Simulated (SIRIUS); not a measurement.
**GaP under changes of volume**

One of the cells (20.641 Å³/atom); the others are scaled copies at fixed shape and fractional positions:

```
Ga P
1.0
     3.86716    0.00000    0.00000
    -1.93358    3.34906    0.00000
     0.00000    0.00000    6.37487
Ga P
2 2
Direct
  0.33333 0.66667 0.00005
  0.66667 0.33333 0.50005
  0.33333 0.66667 0.37395
  0.66667 0.33333 0.87395
```

Measurements of this composition are mostly on another form, of space group No. 216.

- Program: SIRIUS 7.12.0
- Functional: PBEsol
- Potentials or basis: all-electron FP-LAPW
- Cutoff: 201 eV
- Basis: apw+lo standard
- k mesh: 8 × 8 × 4
- Occupations: fermi-dirac, width 0.05 eV
- Spin: no spin polarisation

```csv
volume (Å³/atom),energy over the lowest point (meV/atom),gap on the mesh (eV)
19.022,15.70,1.31
19.427,5.29,1.35
19.831,0.00,1.32
20.641,3.04,1.22
21.046,?,?
21.450,21.07,1.13
```

What does the run at 21.046 Å³/atom give?

Energy over the lowest point 10.52 meV/atom; gap on the mesh 1.18 eV.

Worked out: A Birch-Murnaghan fit of order 3 (a polynomial in V^(-2/3)) to the other rows has its minimum at 20.09 Å³/atom with B0 = V·E''(V) = 85 GPa and B' = 4.4 at fixed shape and positions, which overstates the stiffness. It gives 10.38 meV/atom at 21.046 Å³/atom, against the run's 10.52. A parabola through the other rows of the gap, of slope -3.16 eV per unit of ln V there, gives 1.19 eV, against the run's 1.18.

Energies are extrapolated to zero smearing.

A mesh can miss the band edges. Spin-orbit coupling on Ga is left out.

Cost: 6 timed runs behind this (PBEsol equation of state; inputs of 4 atoms) took 78 to 92 s of wall time each (median 80 s), on one thread of AMD EPYC 9R45 (Zen 5). The hosts were shared with other jobs.
